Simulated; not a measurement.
# Te2Pt: energy over volume and cell shape, part 3 of 4

How does the energy of Te2Pt (P-3m1, No. 164; 3 atoms in the cell) change over two coordinates at once? A grid of runs gives the map.

DFT PBEsol, scalar-relativistic, plane waves, PAW. Earlier steps stand in the parts before.

### 7 Point (23.29 Å³, 1.322)

The COD entry's cell or inner coordinates are ideal or old and differ from later refinements, so a difference from it is no clean test against experiment.

The input, input.yaml:

```yaml
crystal:
  lattice:
    - [3.936588248, 0.0, 0.0]
    - [-1.968294124, 3.409185427, 0.0]
    - [0.0, 0.0, 5.2057442991]
  atoms:
    - { symbol: Te, position: [0.3333333333, 0.6666666667, 0.2620275194] }
    - { symbol: Te, position: [0.6666666667, 0.3333333333, 0.7379724806] }
    - { symbol: Pt, position: [0.0, 0.0, 0.0] }
basis:
  ecutwfc: 420
kpoints:
  mp_grid: { grid: [12, 12, 8] }
hamiltonian:
  xc: pbesol
  pseudopotentials: { kind: paw, paw: { folder: soft_1 } }
scf:
  occupations: { method: gaussian, width: 0.15 }
output:
  forces: true
  stress: true
  eigenvalues: true
```

Run with:

```bash
> dft run input.yaml --threads 1 --pin off --max-ram 2048MiB --backend cpu --events-out ev --progress --plain --runs-dir out
```

Standard output, cut to the lines that bear on the results:

```text
Warning: <dir> the record states the generating functional pbe (its physics header spells it `PBE`), which answers neither for hamiltonian.xc's functional nor for the pbesol family's — results may be inconsistent (PPs are generated against a specific XC)
[...]
Warning: RAYON_NUM_THREADS=1 ignored (pool sized by the plan → 1); use --threads N
[...]
Pseudopotentials: kind: paw
Pseudopotential: Te, paw, valence charge 16, recommended cutoff 420 eV (normal), <dir>
Pseudopotential: Pt, paw, valence charge 18, recommended cutoff 420 eV (normal), <dir>
Functional definition: PBEsol
[...]
SCF converged after 8 iterations
Free energy (F): -26189.747629 eV
[...]
E sigma→0 (E₀):  -26189.739930 eV
Entropy (-TS):   -0.015399 eV (-5.133 meV/atom)
Fermi energy:    14.644970 eV
[...]
--- Forces (eV/Å), atoms counted from 1 ---
  atom   1  Te    -0.00000000    -0.00000000     0.40075819
  atom   2  Te     0.00000000     0.00000000    -0.40075819
  atom   3  Pt    -0.00000000     0.00000000     0.00000000
[...]
--- Stress (GPa, compression-positive) ---
        7.284788      -0.000000      -0.000000
        0.000000       7.284788      -0.000000
       -0.000000      -0.000000       3.239683
  P = ⅓ Tr σ = 5.9364 GPa (59.364 kbar)
--- Band table (eV; the first three rows and the last of 131) ---
[...]
```

Run time: 4.6 s. Hardware: 1 thread of AMD EPYC 9R45 (Zen 5), shared host; peak memory 0.53 GiB.

That is 25 meV/atom from the zero.

### 8 Point (23.29 Å³, 1.220)

input.yaml, as its differences from that of step 7:

```diff
@@ -2,5 +2,5 @@
   lattice:
-    - [3.936588248, 0.0, 0.0]
-    - [-1.968294124, 3.409185427, 0.0]
-    - [0.0, 0.0, 5.2057442991]
+    - [4.0434499155, 0.0, 0.0]
+    - [-2.0217249577, 3.5017303458, 0.0]
+    - [0.0, 0.0, 4.9342219319]
   atoms:
```

Run with:

```bash
> dft run input.yaml --threads 1 --pin off --max-ram 2048MiB --backend cpu --events-out ev --progress --plain --runs-dir out
```

Standard output, cut to the lines that bear on the results:

```text
[...]
SCF converged after 9 iterations
Free energy (F): -26189.780853 eV
[...]
E sigma→0 (E₀):  -26189.774166 eV
Entropy (-TS):   -0.013374 eV (-4.458 meV/atom)
Fermi energy:    14.594511 eV
[...]
--- Forces (eV/Å), atoms counted from 1 ---
  atom   1  Te     0.00000000     0.00000000     0.41730784
  atom   2  Te    -0.00000000    -0.00000000    -0.41730784
  atom   3  Pt    -0.00000000     0.00000000     0.00000000
[...]
--- Stress (GPa, compression-positive) ---
        3.522225      -0.000000      -0.000000
       -0.000000       3.522225       0.000000
       -0.000000       0.000000       4.750022
  P = ⅓ Tr σ = 3.9315 GPa (39.315 kbar)
--- Band table (eV; the first three rows and the last of 131) ---
[...]
```

Wall time 4.8 s (1 thread of AMD EPYC 9R45 (Zen 5), shared host); peak memory 0.53 GiB.

On the map this point reads 14 meV/atom.

### 9 The run at (25.23 Å³, 1.270)

input.yaml, as its differences from that of step 8:

```diff
@@ -2,5 +2,5 @@
   lattice:
-    - [4.0434499155, 0.0, 0.0]
-    - [-2.0217249577, 3.5017303458, 0.0]
-    - [0.0, 0.0, 4.9342219319]
+    - [4.0975899984, 0.0, 0.0]
+    - [-2.0487949992, 3.5486170329, 0.0]
+    - [0.0, 0.0, 5.2051548934]
   atoms:
@@ -22 +22,5 @@
   eigenvalues: true
+  write_density: true
+  write_potential: true
+  elf: true
+  volumetric_format: npy
```

Run with:

```bash
> dft run input.yaml --threads 1 --pin off --max-ram 2048MiB --backend cpu --events-out ev --progress --plain --runs-dir out
```

Standard output:

```text
Warning: <dir> the record states the generating functional pbe (its physics header spells it `PBE`), which answers neither for hamiltonian.xc's functional nor for the pbesol family's — results may be inconsistent (PPs are generated against a specific XC)
Warning: <dir> the record states the generating functional pbe (its physics header spells it `PBE`), which answers neither for hamiltonian.xc's functional nor for the pbesol family's — results may be inconsistent (PPs are generated against a specific XC)
Warning: RAYON_NUM_THREADS=1 ignored (pool sized by the plan → 1); use --threads N
Engine: dft, x86_64-unknown-linux-gnu
Pseudopotentials: kind: paw
Pseudopotential: Te, paw, valence charge 16, recommended cutoff 420 eV (normal), <dir>
Pseudopotential: Pt, paw, valence charge 18, recommended cutoff 420 eV (normal), <dir>
Functional definition: PBEsol
  exchange = pbesol_x
  correlation = pbesol_c
Crystal: 3 atoms, lattice volume = 75.687 Å³
Basis set: ecut = 420 eV, 1433 PW (Γ), exchange–correlation on 60×60×72 points (8 copies of the dense FFT grid, shifted against one another)
Bands: 30, of which v1, the nominal top of the filled ones, is band 25 counted from 1 (24 counted from 0)
Symmetry: 12 space group operations
Space group: P-3m1 (ITA 164), of the structure as read, at distance tolerance 4.2e-5 Å
k-points: 131 of 1152
Non-local potential: Te, projectors of the file, l = 0: 2, l = 1: 2, l = 2: 2, l = 3: 1
Non-local potential: Pt, projectors of the file, l = 0: 3, l = 1: 2, l = 2: 2, l = 3: 1
PAW form: soft (Blöchl's): semilocal exchange-correlation on the pseudo side does not see the compensation charge
PAW frozen core: Te, regenerated for the run's functional, and the local potential with it (the file was generated under x = pbe(κ = 0.804, μ = 0.2195149727645171), c = pbe(β = 0.06672455060314922))
PAW frozen core: Pt, regenerated for the run's functional, and the local potential with it (the file was generated under x = pbe(κ = 0.804, μ = 0.2195149727645171), c = pbe(β = 0.06672455060314922))
PAW one-centre angular grid: Te, 590 points (default); XC on 64 Gauss nodes
PAW one-centre angular grid: Pt, 590 points (default); XC on 64 Gauss nodes
Initial density: superposition of atomic densities (chi_scale 0.1, normalization cell, long waves kept (reshape's long-wave potential 0.01 eV rms))
Initial wavefunctions: pseudopotential atomic-orbital guess
Functional: x = pbesol(κ = 0.804, μ = 0.12345679012345678), c = pbesol(β = 0.046)
SCF iter   1: F=—  HF=-26190.844425 eV  |F-HF|=—  |Δ(HF+E_count)|=         —  Δρ=7.84e-2  dr2=6.31e0  ethr=3.10e-3  ⟨swp⟩=7.3  Hψ=17929  notcnv=0
preconditioner: auto → Kerker (q_TF=auto, 2.546 Å⁻¹)  [metal: Δε(μ)=0.070 eV  Ē_g=8.531 eV  σ=0.150 eV  W_gap=0.26  n_scr=22 (ndim 8)  ℏωp=20.0 eV  f_vac=0.006  D(μ)=0.67/eV (n_scr^D=2)]
SCF iter   2: F=—  HF=-26189.996647 eV  |F-HF|=—  |Δ(HF+E_count)|=   8.48e-1  Δρ=3.58e-2  dr2=1.37e0  ethr=3.10e-3  ⟨swp⟩=2.1  Hψ=6299  notcnv=0  defer=54
SCF iter   3: F=—  HF=-26189.786164 eV  |F-HF|=—  |Δ(HF+E_count)|=   2.10e-1  Δρ=5.32e-3  dr2=1.75e-2  ethr=2.74e-3  ⟨swp⟩=2.0  Hψ=5304  notcnv=0  defer=54
SCF iter   4: F=—  HF=-26189.786289 eV  |F-HF|=—  |Δ(HF+E_count)|=   1.25e-4  Δρ=5.85e-4  dr2=2.67e-4  ethr=3.49e-5  ⟨swp⟩=2.0  Hψ=7162  notcnv=0  defer=54
SCF iter   5: F=—  HF=-26189.786314 eV  |F-HF|=—  |Δ(HF+E_count)|=   2.53e-5  Δρ=1.89e-4  dr2=5.68e-5  ethr=5.34e-7  ⟨swp⟩=3.0  Hψ=7306  notcnv=0  defer=54
SCF iter   6: F=—  HF=-26189.786311 eV  |F-HF|=—  |Δ(HF+E_count)|=   3.65e-6  Δρ=7.21e-5  dr2=1.04e-5  ethr=1.14e-7  ⟨swp⟩=2.8  Hψ=6848  notcnv=0  defer=54
SCF iter   7: F=—  HF=-26189.786310 eV  |F-HF|=—  |Δ(HF+E_count)|=   7.04e-7  Δρ=2.85e-5  dr2=1.20e-6  ethr=2.07e-8  ⟨swp⟩=3.0  Hψ=6776  notcnv=0  defer=54
SCF iter   8: F=—  HF=-26189.786310 eV  |F-HF|=—  |Δ(HF+E_count)|=   2.52e-8  Δρ=1.03e-5  dr2=1.44e-7  ethr=2.39e-9  ⟨swp⟩=3.0  Hψ=6989  notcnv=0  defer=54
SCF iter   9: F=-26189.786310 eV  HF=-26189.786310 eV  |F-HF|=1.38e-10  |Δ(HF+E_count)|=   2.00e-8  Δρ=3.42e-6  dr2=1.22e-8  ethr=2.00e-10  ⟨swp⟩=13.4  Hψ=28707  notcnv=0
SCF 1 converged in 9 iterations: F = -26189.786310 eV  dr2 = 1.22e-8
SCF converged after 9 iterations
Free energy (F): -26189.786310 eV
Harris-Foulkes:  -26189.786310 eV  (|F-HF|=1.38e-10)
Internal energy: -26189.770751 eV  (E = F + TS)
E sigma→0 (E₀):  -26189.778530 eV
Entropy (-TS):   -0.015559 eV (-5.186 meV/atom)
Fermi energy:    12.959992 eV
--- Per-component energies (eV) ---
  E_band       = -729.964281
  E_kinetic    = 941.535940
  E_local      = -5227.746425  (includes V_loc(G=0)·N_el)
  E_nonlocal   = 341.534512
  E_hartree    = 2399.781439
  E_xc         = -474.787710
  E_vxc        = -475.648038  (∫ρ·V_xc dr)
  E_paw        = -18531.133922  (= ΣΔE_a)
  E_vpaw       = -1109.211213  (= ΣTr[D̂ρ^β])
  E_aug_tail   = 0.001245  (compensation charges beyond the density's cutoff)
  E_ewald      = -5639.992485
  E_core_change = 1.036654  (= ΣΔE_core)
  E_smearing   = -0.015559  (= −TS)
  E_closure    = 0.000000  (closes the sum)
  Σ components = -26189.786310   (vs F -26189.786310, Δ=0.00e0)
--- Forces (eV/Å), atoms counted from 1 ---
  atom   1  Te    -0.00000000    -0.00000000    -0.33869482
  atom   2  Te     0.00000000     0.00000000     0.33869482
  atom   3  Pt     0.00000000    -0.00000000     0.00000000
  max |Σ_I F_I| component: 5.55e-17 eV/Å
--- Stress (GPa, compression-positive) ---
       -4.246976      -0.000000      -0.000000
        0.000000      -4.246976       0.000000
       -0.000000       0.000000      -3.118963
  P = ⅓ Tr σ = -3.8710 GPa (-38.710 kbar)
--- Band table (eV; the first three rows and the last of 131) ---
  k-point 0: bands = ["-86.0804", "-40.2195", "-40.2195", "-40.1287", "-24.4390", "-24.4390", "-24.4290", "-24.4242", "-24.4201", "-24.4201", "-24.4199", "-24.4199", "-24.4154", "-24.4154", "-0.7958", "2.4847", "6.5218", "7.5346", "7.5346", "9.4545", "9.4545", "10.4594", "12.5020", "12.5020", "13.8480", "13.8480", "14.4676", "15.6330", "16.8563", "18.9211"]
  k-point 1: bands = ["-86.0804", "-40.2195", "-40.2195", "-40.1287", "-24.4385", "-24.4385", "-24.4290", "-24.4243", "-24.4218", "-24.4218", "-24.4189", "-24.4189", "-24.4154", "-24.4154", "-0.7219", "2.2392", "6.8302", "7.5492", "7.5492", "9.4482", "9.4482", "10.4749", "12.3530", "12.3530", "13.9957", "14.0509", "14.0509", "15.7665", "17.2159", "18.8121"]
  k-point 2: bands = ["-86.0804", "-40.2195", "-40.2195", "-40.1287", "-24.4370", "-24.4370", "-24.4287", "-24.4245", "-24.4240", "-24.4240", "-24.4185", "-24.4185", "-24.4150", "-24.4150", "-0.5044", "1.6806", "7.5537", "7.5851", "7.5851", "9.4343", "9.4343", "10.5241", "12.0759", "12.0759", "13.0474", "14.4828", "14.4828", "16.1735", "17.8307", "18.5234"]
  k-point 130: bands = ["-86.0804", "-40.2212", "-40.2212", "-40.1285", "-24.4330", "-24.4330", "-24.4322", "-24.4242", "-24.4197", "-24.4197", "-24.4185", "-24.4185", "-24.4185", "-24.4177", "1.4079", "1.4079", "7.1613", "7.1613", "7.3148", "8.9602", "9.1425", "9.1425", "9.7187", "10.4404", "10.4404", "15.4408", "15.4408", "18.5985", "19.6995", "19.6995"]
```

Run time: 6.4 s. Hardware: 1 thread of AMD EPYC 9R45 (Zen 5), shared host; peak memory 0.54 GiB.

Density in a lattice plane of the grid's cell (edges 4.10 and 5.21 Å, at 0.000 of the third edge), which holds Pt.

Values in e/Å³, 12 rows by 10 columns:
```
 8.16  5.24  1.19  0.34  0.20  0.18  0.20  0.34  1.19  5.24
 1.80  1.07  0.44  0.27  0.25  0.25  0.25  0.27  0.44  1.07
 0.27  0.23  0.20  0.22  0.28  0.31  0.28  0.22  0.20  0.23
 0.07  0.08  0.10  0.15  0.23  0.27  0.23  0.15  0.10  0.08
 0.03  0.04  0.06  0.10  0.16  0.19  0.16  0.10  0.06  0.04
 0.02  0.03  0.04  0.08  0.13  0.15  0.13  0.08  0.04  0.03
 0.03  0.04  0.06  0.10  0.16  0.19  0.16  0.10  0.06  0.04
 0.07  0.08  0.10  0.15  0.23  0.27  0.23  0.15  0.10  0.08
 0.27  0.23  0.20  0.22  0.28  0.31  0.28  0.22  0.20  0.23
 1.80  1.07  0.44  0.27  0.25  0.25  0.25  0.27  0.44  1.07
 8.16  5.24  1.19  0.34  0.20  0.18  0.20  0.34  1.19  5.24
11.78  8.48  2.13  0.39  0.18  0.14  0.18  0.39  2.13  8.48
```
Columns run along the first of these edges and rows up along the second, over one cell in 10 and 12 even steps from the bottom left corner. Atoms in the plane (fractional): Pt at (0.00, 0.00).

ELF in the same plane.

Ten even steps from '0' (0.02) to '9' (0.62):
```
998754443334445789
998644555555544689
886445677677654468
654456787778765445
444456888888865444
333346788888764333
112235788888753221
000123567776532100
000012345554321000
000001234443210000
000012345554321000
000123567776532100
112235788888753221
333346788888764333
444456888888865444
654456787778765445
886445677677654468
998644555555544689
998754443334445789
999864432223446899
```
Columns run along the first of these edges and rows up along the second, over one cell in 18 and 20 even steps from the bottom left corner. Atoms in the plane (fractional): Pt at (0.00, 0.00).

Both are smooth fields of the valence electrons: close to the nuclei they are not physical.

Maxima of ELF outside the ion cores: 0.69 beside Te, off the lines to its neighbours, 1.3 Å from Te; 0.60 on the Te–Pt line, 1.2 Å from Te.

That is 12 meV/atom from the zero.

### 10 Grid point (26.20 Å³, 1.322)

input.yaml, as its differences from that of step 9:

```diff
@@ -2,5 +2,5 @@
   lattice:
-    - [4.0975899984, 0.0, 0.0]
-    - [-2.0487949992, 3.5486170329, 0.0]
-    - [0.0, 0.0, 5.2051548934]
+    - [4.0942688569, 0.0, 0.0]
+    - [-2.0471344284, 3.54574084, 0.0]
+    - [0.0, 0.0, 5.4142611364]
   atoms:
@@ -22,5 +22 @@
   eigenvalues: true
-  write_density: true
-  write_potential: true
-  elf: true
-  volumetric_format: npy
```

Run with:

```bash
> dft run input.yaml --threads 1 --pin off --max-ram 2048MiB --backend cpu --events-out ev --progress --plain --runs-dir out
```

Standard output, cut to the lines that bear on the results:

```text
Warning: <dir> the record states the generating functional pbe (its physics header spells it `PBE`), which answers neither for hamiltonian.xc's functional nor for the pbesol family's — results may be inconsistent (PPs are generated against a specific XC)
[...]
Warning: RAYON_NUM_THREADS=1 ignored (pool sized by the plan → 1); use --threads N
[...]
Pseudopotentials: kind: paw
Pseudopotential: Te, paw, valence charge 16, recommended cutoff 420 eV (normal), <dir>
Pseudopotential: Pt, paw, valence charge 18, recommended cutoff 420 eV (normal), <dir>
Functional definition: PBEsol
[...]
SCF converged after 9 iterations
Free energy (F): -26189.698075 eV
[...]
E sigma→0 (E₀):  -26189.689955 eV
Entropy (-TS):   -0.016238 eV (-5.413 meV/atom)
Fermi energy:    12.235209 eV
[...]
--- Forces (eV/Å), atoms counted from 1 ---
  atom   1  Te    -0.00000000    -0.00000000    -0.70575267
  atom   2  Te     0.00000000     0.00000000     0.70575267
  atom   3  Pt     0.00000000     0.00000000     0.00000000
[...]
--- Stress (GPa, compression-positive) ---
       -6.197440      -0.000000      -0.000000
       -0.000000      -6.197440       0.000000
       -0.000000      -0.000000      -6.527279
  P = ⅓ Tr σ = -6.3074 GPa (-63.074 kbar)
--- Band table (eV; the first three rows and the last of 131) ---
[...]
```

It took 5.1 s on 1 thread of AMD EPYC 9R45 (Zen 5), shared host; peak memory 0.53 GiB.

Energy on the map's scale: 42 meV/atom.

### 11 Point (24.26 Å³, 1.322)

input.yaml, as its differences from that of step 10:

```diff
@@ -2,5 +2,5 @@
   lattice:
-    - [4.0942688569, 0.0, 0.0]
-    - [-2.0471344284, 3.54574084, 0.0]
-    - [0.0, 0.0, 5.4142611364]
+    - [3.9905491125, 0.0, 0.0]
+    - [-1.9952745562, 3.4559169065, 0.0]
+    - [0.0, 0.0, 5.2771021464]
   atoms:
@@ -22 +22,5 @@
   eigenvalues: true
+  write_density: true
+  write_potential: true
+  elf: true
+  volumetric_format: npy
```

Run with:

```bash
> dft run input.yaml --threads 1 --pin off --max-ram 2048MiB --backend cpu --events-out ev --progress --plain --runs-dir out
```

Standard output:

```text
[... 36 lines left out ...]
SCF 1 converged in 9 iterations: F = -26189.807533 eV  dr2 = 1.39e-8
SCF converged after 9 iterations
Free energy (F): -26189.807533 eV
Harris-Foulkes:  -26189.807533 eV  (|F-HF|=1.64e-9)
Internal energy: -26189.791836 eV  (E = F + TS)
E sigma→0 (E₀):  -26189.799684 eV
Entropy (-TS):   -0.015697 eV (-5.232 meV/atom)
Fermi energy:    13.777207 eV
--- Per-component energies (eV) ---
  E_band       = -697.675579
  E_kinetic    = 944.530245
  E_local      = -5152.350783  (includes V_loc(G=0)·N_el)
  E_nonlocal   = 342.252889
  E_hartree    = 2377.937397
  E_xc         = -476.064254
  E_vxc        = -477.351571  (∫ρ·V_xc dr)
  E_paw        = -18531.982035  (= ΣΔE_a)
  E_vpaw       = -1110.638902  (= ΣTr[D̂ρ^β])
  E_aug_tail   = 0.001258  (compensation charges beyond the density's cutoff)
  E_ewald      = -5695.153206
  E_core_change = 1.036654  (= ΣΔE_core)
  E_smearing   = -0.015697  (= −TS)
  E_closure    = -0.000000  (closes the sum)
  Σ components = -26189.807533   (vs F -26189.807533, Δ=0.00e0)
--- Forces (eV/Å), atoms counted from 1 ---
  atom   1  Te    -0.00000000     0.00000000    -0.03872246
  atom   2  Te     0.00000000     0.00000000     0.03872246
  atom   3  Pt     0.00000000    -0.00000000    -0.00000000
  max |Σ_I F_I| component: 1.39e-17 eV/Å
--- Stress (GPa, compression-positive) ---
        1.692735      -0.000000      -0.000000
        0.000000       1.692735       0.000000
       -0.000000       0.000000      -0.825160
  P = ⅓ Tr σ = 0.8534 GPa (8.534 kbar)
--- Band table (eV; the first three rows and the last of 131) ---
  k-point 0: bands = ["-85.4751", "-39.6116", "-39.6116", "-39.5633", "-23.7072", "-23.7072", "-23.6941", "-23.6904", "-23.6858", "-23.6858", "-23.6857", "-23.6857", "-23.6813", "-23.6813", "-0.3294", "3.0255", "6.8837", "8.0845", "8.0845", "9.9852", "9.9852", "10.9942", "13.3899", "13.3899", "14.8272", "14.8272", "15.3028", "16.5228", "18.1504", "19.8064"]
  k-point 1: bands = ["-85.4751", "-39.6116", "-39.6116", "-39.5633", "-23.7066", "-23.7066", "-23.6941", "-23.6904", "-23.6874", "-23.6874", "-23.6850", "-23.6850", "-23.6811", "-23.6811", "-0.2562", "2.7673", "7.2097", "8.0969", "8.0969", "9.9803", "9.9803", "11.0124", "13.2456", "13.2456", "14.8436", "15.0275", "15.0275", "16.6486", "18.4938", "19.7248"]
  k-point 2: bands = ["-85.4751", "-39.6116", "-39.6116", "-39.5633", "-23.7047", "-23.7047", "-23.6941", "-23.6903", "-23.6894", "-23.6894", "-23.6855", "-23.6855", "-23.6805", "-23.6805", "-0.0412", "2.1911", "7.9609", "8.1272", "8.1272", "9.9692", "9.9692", "11.0720", "12.9745", "12.9745", "13.8917", "15.4583", "15.4583", "17.0168", "19.1080", "19.4850"]
  k-point 130: bands = ["-85.4751", "-39.6143", "-39.6143", "-39.5630", "-23.7004", "-23.7004", "-23.6994", "-23.6913", "-23.6849", "-23.6849", "-23.6837", "-23.6828", "-23.6828", "-23.6826", "2.0450", "2.0450", "7.6706", "7.6706", "7.8437", "9.5079", "9.7034", "9.7034", "10.2520", "11.0863", "11.0863", "16.2288", "16.2288", "19.6944", "20.3019", "20.3019"]
```

Wall time 6.9 s (1 thread of AMD EPYC 9R45 (Zen 5), shared host); peak memory 0.5 GiB.

Density in a lattice plane of the grid's cell (edges 3.99 and 5.28 Å, at 0.000 of the third edge), which holds Pt.

Values in e/Å³, 12 rows by 10 columns:
```
 8.08  5.30  1.22  0.36  0.21  0.19  0.21  0.36  1.22  5.30
 1.70  1.04  0.45  0.30  0.27  0.28  0.27  0.30  0.45  1.04
 0.26  0.23  0.21  0.24  0.31  0.35  0.31  0.24  0.21  0.23
 0.08  0.08  0.11  0.17  0.25  0.30  0.25  0.17  0.11  0.08
 0.03  0.04  0.06  0.11  0.17  0.20  0.17  0.11  0.06  0.04
 0.02  0.03  0.05  0.08  0.13  0.16  0.13  0.08  0.05  0.03
 0.03  0.04  0.06  0.11  0.17  0.20  0.17  0.11  0.06  0.04
 0.08  0.08  0.11  0.17  0.25  0.30  0.25  0.17  0.11  0.08
 0.26  0.23  0.21  0.24  0.31  0.35  0.31  0.24  0.21  0.23
 1.70  1.04  0.45  0.30  0.27  0.28  0.27  0.30  0.45  1.04
 8.08  5.30  1.22  0.36  0.21  0.19  0.21  0.36  1.22  5.30
11.80  8.69  2.23  0.42  0.19  0.15  0.19  0.42  2.23  8.69
```
Columns run along the first of these edges and rows up along the second, over one cell in 10 and 12 even steps from the bottom left corner. Atoms in the plane (fractional): Pt at (0.00, 0.00).

ELF in the same plane.

Values, 12 rows by 10 columns:
```
0.59 0.54 0.38 0.31 0.32 0.29 0.32 0.31 0.38 0.54
0.49 0.38 0.30 0.43 0.48 0.45 0.48 0.43 0.30 0.38
0.29 0.28 0.33 0.49 0.52 0.50 0.52 0.49 0.33 0.28
0.15 0.16 0.24 0.44 0.54 0.55 0.54 0.44 0.24 0.16
0.04 0.05 0.11 0.26 0.41 0.46 0.41 0.26 0.11 0.05
0.02 0.02 0.06 0.14 0.24 0.28 0.24 0.14 0.06 0.02
0.04 0.05 0.11 0.26 0.41 0.46 0.41 0.26 0.11 0.05
0.15 0.16 0.24 0.44 0.54 0.55 0.54 0.44 0.24 0.16
0.29 0.28 0.33 0.49 0.52 0.50 0.52 0.49 0.33 0.28
0.49 0.38 0.30 0.43 0.48 0.45 0.48 0.43 0.30 0.38
0.59 0.54 0.38 0.31 0.32 0.29 0.32 0.31 0.38 0.54
0.62 0.58 0.49 0.28 0.22 0.17 0.22 0.28 0.49 0.58
```
Columns run along the first of these edges and rows up along the second, over one cell in 10 and 12 even steps from the bottom left corner. Atoms in the plane (fractional): Pt at (0.00, 0.00).

Both are smooth fields of the valence electrons: close to the nuclei they are not physical.

Maxima of ELF outside the ion cores: 0.67 beside Te, off the lines to its neighbours, 1.4 Å from Te; 0.60 on the Te–Pt line, 1.2 Å from Te.

That is 5 meV/atom from the zero.

(Part 3 of 4 ends here.)
